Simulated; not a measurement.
# Ta2O5: equal strain of all cell vectors

One table from this session's results is given with a row withheld; the runs are named, their logs left out.

Method: DFT r2SCAN, scalar-relativistic, plane waves, PAW.

2 further runs of the same task are left out: 2 set aside as unsound or not needed.

## The structure to begin with

Symmetry: Cmmm, No. 65, orthorhombic system. Conventional cell: a = 3.838 Å, b = 13.034 Å, c = 3.858 Å, α = 90.00°, β = 90.00°, γ = 90.00°. Around Ta (site symmetry m2m) lie 6 O at 1.90 to 2.21 Å. Around O (site symmetry m2m) lie 2 Ta at 1.93 Å. O (site symmetry m2m) has 3 Ta at 1.99 to 2.21 Å in its first shell of neighbours. O (site symmetry mmm) has 2 Ta at 1.90 Å in its first shell of neighbours.

Structure file:

```
CELL_PARAMETERS angstrom
3.83789 0.00000 0.00000
0.00000 3.85791 0.00000
-1.92036 0.00000 6.51718
ATOMIC_POSITIONS crystal
Ta 0.64567 0.00000 0.79142
Ta 0.35433 0.00000 0.20858
O 0.64929 0.50000 0.79890
O 0.35071 0.50000 0.20110
O 0.18506 0.00000 0.87023
O 0.81494 0.00000 0.12977
O 0.50000 0.00000 0.50000
```

It goes back to an entry of the Materials Project, which need not be the stable form.

It is the result of an earlier relaxation at this level (volume 13.78 Å³/atom; gap on the mesh: 2.69 eV).

The unstrained cell was computed beforehand with the same settings: E(σ→0) = -22740.0846 eV for 7 atoms, gap 2.69 eV over the zone.

Set-up of the first run:

The input, input.yaml:

```yaml
crystal:
  lattice:
    - [3.7803195903, 0.0, 0.0]
    - [0.0, 3.8000414659, 0.0]
    - [-1.8915547959, 0.0, 6.4194197893]
  atoms:
    - { symbol: Ta, position: [0.6456676884, 0.0, 0.7914242706] }
    - { symbol: Ta, position: [0.3543323116, 0.0, 0.2085757294] }
    - { symbol: O, position: [0.6492941207, 0.5, 0.7988981407] }
    - { symbol: O, position: [0.3507058793, 0.5, 0.2011018593] }
    - { symbol: O, position: [0.1850583547, 0.0, 0.8702266246] }
    - { symbol: O, position: [0.8149416453, 0.0, 0.1297733754] }
    - { symbol: O, position: [0.5, 0.0, 0.5] }
basis:
  ecutwfc: 500
kpoints:
  mp_grid: { grid: [6, 6, 4] }
hamiltonian:
  xc: r2scan
scf:
  occupations: { method: gaussian, width: 0.02 }
output:
  forces: true
  stress: true
  eigenvalues: true
relax:
  adjacent_minimum: "off"
  f_tol: 0.008
  max_steps: 40
```

Started as:

```console
$ dft run input.yaml --threads 2 --pin off --max-ram 5120MiB --backend cpu --events-out ev --progress --plain --runs-dir out
```

Steps of the session up to this table: The cell strained by -1.5 %; Seeking the band edges at -1.5 %; Strain +1.5 %; Band edges over the zone at +1.5 %; At -3.0 %; Seeking the band edges at -3.0 %; The cell strained by +3.0 %; Band edges over the zone at +3.0 %.

One table of the session follows, with a row left open; its other results are not shown here.

It belongs to the step «Energy, stress and gap against strain». Lengths are those of the vectors of the cell that was run; stresses in GPa:

| strain (%) | ΔE (meV/atom) | a (Å) | b (Å) | c (Å) |
| --- | --- | --- | --- | --- |
| -3.0 | 90.5 | 3.723 | 3.742 | 6.590 |
| -1.5 | ? | ? | ? | ? |
| +0.0 | 0.0 | 3.838 | 3.858 | 6.794 |
| +1.5 | 19.8 | 3.895 | 3.916 | 6.896 |
| +3.0 | 75.6 | 3.953 | 3.974 | 6.998 |

Estimate the missing values for strain (%) = -1.5.

Worked estimate for «ΔE (meV/atom)». A straight line through the neighbours (-3.0, 90.5) and (0.0, 0.0) gives 90.5 + (0.0 − 90.5) × (-1.5 + 3.0) / (0.0 + 3.0) = 45.2; a parabola fitted to 3 rows on both sides gives 23.6.

As computed: ΔE (meV/atom): 21.7; a (Å): 3.780; b (Å): 3.800; c (Å): 6.692. In «ΔE (meV/atom)» the line misses by +23.5 and the parabola by +1.9.

ΔE is over the unstrained cell. Stress in GPa, positive in compression, on the Cartesian axes of the input.

Limits of these values: Warnings in the runs' records: stress scf threshold loose.

Run times: 11 timed runs behind this (inputs of 7 atoms) needed 18 to 91 s of wall time each (median 49 s), on 2 threads of various AMD EPYC and Arm Neoverse processors. Among them: r2SCAN single point, 18 s; r2SCAN relaxation (4 runs), 37 to 68 s each; r2SCAN cell relaxation, 91 s. This isn't a like-for-like benchmark. The hosts were shared with other jobs. The program was a development build.
